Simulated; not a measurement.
Crystal: GeSe.

```
Se Ge
1.0
     0.00000    2.80845    2.80845
     2.80845    0.00000    2.80845
     2.80845    2.80845    0.00000
Se Ge
1 1
Direct
  0.50000 0.50000 0.50000
  0.00000 0.00000 0.00000
```

Measurements of this composition are mostly on another form, of space group No. 62.

```yaml
Program: an electronic-structure code
Task: relaxation of cell and atoms
Functional: B3LYP
Potentials_or_basis: built-in PAW
Cutoff: "420 eV (not typed: the program's choice for these potentials)"
k_mesh: 4 × 4 × 4
Occupations: fermi-dirac, width 0.05 eV
Spin: no spin polarisation
```

At the start: volume 22.15 Å³/atom.

**Question.** How do energy, volume and symmetry change on relaxing?

**Answer.** It ends after 5 steps and the volume is 23.95 Å³/atom (+8.1 %); space group Fm-3m (No. 225, to 0.05 Å).

Step by step:
```csv
step,energy change (eV),largest force (eV/Å),volume (Å³)
1,0.0000,0.0000,44.30
2,-0.0325,0.0000,50.33
3,-0.0517,0.0000,48.19
4,-0.0520,0.0000,47.89
5,-0.0527,0.0000,47.89
```

Final structure:
```
CELL_PARAMETERS angstrom
0.00000 2.88229 2.88229
2.88229 0.00000 2.88229
2.88229 2.88229 0.00000
ATOMIC_POSITIONS crystal
Se 0.50000 0.50000 0.50000
Ge 0.00000 0.00000 0.00000
```

Caveat: the k mesh is coarse (spacing up to 0.48 Å⁻¹), so the values aren't converged, least of all with exact exchange; the plane-wave basis is chosen anew once the cell has moved, so the energies of steps on either side of that aren't comparable; the PAW data sets come from PBE, with cores solved anew for the run's functional, which leaves a small shift of forces and pressure.

Timing: the B3LYP cell relaxation behind this (2 atoms in its input) needed 40 s of wall time on one NVIDIA H100 GPU, with 2 threads of AMD EPYC 7R13 (Zen 3). The host was shared, and the program was a development build.
